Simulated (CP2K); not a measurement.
Runs of CP2K 2026.2 on MgO2. Symmetry: Pa-3, No. 205, cubic system. The conventional cell has a = 4.829 Å, b = 4.829 Å, c = 4.829 Å, α = 90.00°, β = 90.00°, γ = 90.00°. Mg (site symmetry -3) has 6 O at 2.07 Å as nearest neighbours. O (site symmetry 3) is surrounded by 1 O at 1.50 Å. The cell is a database's computed one.

```tsv
task	level	potentials or basis	cell	smearing	NGRIDS	EXTRAPOLATION	optimiser	most steps	KEEP_SPACE_GROUP	gap on the mesh (eV)	pressure (GPa)	largest force (eV/Å)
relaxation of cell and atoms	RPBE	POTENTIAL_UZH Mg GTH-PBE-q10, O GTH-PBE-q6; TZVP-MOLOPT-PBE-GTH basis	relaxed	fermi-dirac 0.05 eV	5	USE_PREV_P	BFGS	40	yes	3.67	0.0	-
band structure	LDA	GTH_POTENTIALS Mg GTH-PADE-q10, O GTH-PADE-q6; TZVP-MOLOPT-PBE-GTH basis	as given	fermi-dirac 0.05 eV	4	-	-	-	-	(a)	-2.2	0.32
single point	PBE	POTENTIAL_UZH Mg GTH-PBE-q10, O GTH-PBE-q6; TZVP-MOLOPT-PBE-GTH basis	as given	gaussian 0.012 eV	5	-	-	-	-	3.93	8.7	0.15
single point	PBE	POTENTIAL_UZH Mg GTH-PBE-q10, O GTH-PBE-q6; TZVP-MOLOPT-PBE-GTH basis	as given	gaussian 0.011 eV	5	-	-	-	-	3.93	8.7	0.15
single point	PBE	POTENTIAL_UZH Mg GTH-PBE-q10, O GTH-PBE-q6; TZVP-MOLOPT-PBE-GTH basis	as given	gaussian 0.013 eV	5	-	-	-	-	3.93	8.7	0.15
```

Alike in all rows: no spin polarisation; k mesh 6 × 6 × 6.

Task: Fill in the values left out.

Result: (a) 3.74.

Caveats: the basis of atomic orbitals isn't converged, which shifts pressures, moduli and gaps; the potentials were made for another functional, which shifts forces and pressure (some runs).

A k mesh can miss the band edges.

Wall times with 12 atoms in the input: PBE single point (3 runs), 52 s to 1.9 min each; LDA band structure, 97 s; RPBE cell relaxation, 9.4 min. They ran on one thread of Intel Xeon 6975P-C (Granite Rapids) or Intel Xeon Platinum 8259CL (Skylake/Cascade Lake). Launch command of the longest: `OMP_NUM_THREADS=1 cp2k.psmp -i mgo2_vcrelax.inp -o mgo2_vcrelax.out`. Each time covers all that its run computed. The hosts were shared with other jobs.
